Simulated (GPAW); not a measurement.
Wanted: an ASE script for a GPAW 26.7.0 run.

```yaml
Task: single point
Functional: PBE
Potentials_or_basis: GPAW PAW data sets (gpaw-data 1.2.1)
Cutoff: 600 eV
Basis: pw
k_mesh: 12 × 12 × 11
Occupations: fermi-dirac, width 0.05 eV
Spin: no spin polarisation
Maxiter: 150
```

The structure of Si lies in Si.xyz:

```xyz
1
Lattice="2.6205428149 0.0000000000 0.0000000000 -1.3102714075 2.2694566494 0.0000000000 0.0000000000 0.0000000000 2.4663543900" Properties=species:S:1:pos:R:3 pbc="T T T"
Si     0.0000000000      0.0000000000      0.0000000000
```

This isn't the form of Si at room conditions, which is diamond.

The input as run:

run.py

```python
from ase.dft.bandgap import bandgap
from ase.io import read, write
from ase.units import GPa
from gpaw import GPAW, PW

atoms = read('Si.xyz')

calc = GPAW(mode=PW(600),
            xc='PBE',
            kpts={'size': (12, 12, 11), 'gamma': True},
            occupations={'name': 'fermi-dirac', 'width': 0.05},
            nbands=8,
            convergence={'density': 1e-05, 'energy': 1e-05},
            maxiter=150,
            txt='gpaw.txt')
atoms.calc = calc
energy = atoms.get_potential_energy()
forces = atoms.get_forces()
stress = atoms.get_stress()
calc.write('gs.gpw')
write('result.traj', atoms)
print(f'Energy: {energy:.6f} eV')
print('Forces (eV/A):')
print(forces.round(4))
print('Stress (GPa):', (stress / GPa).round(3))
print('Fermi level:', round(calc.get_fermi_level(), 4), 'eV')
print(f'Gap: {bandgap(calc)[0]:.4f} eV, direct: {bandgap(calc, direct=True)[0]:.4f} eV')
```

Potentials or basis: GPAW PAW data sets (gpaw-data 1.2.1), pw.

Command:

```sh
$ OMP_NUM_THREADS=1 python run.py
```

Results of the run:

| Property | Result |
| --- | --- |
| Pressure | 3.6 GPa |
| Band gap on the k mesh | none (metal or under the smearing width) |

Caveat: the density grid can change from cell to cell, which puts small steps into energies and stress.

Run time: 6.6 s on 1 thread of Arm Neoverse V2, with other jobs on the host, peak memory 0.13 GiB.
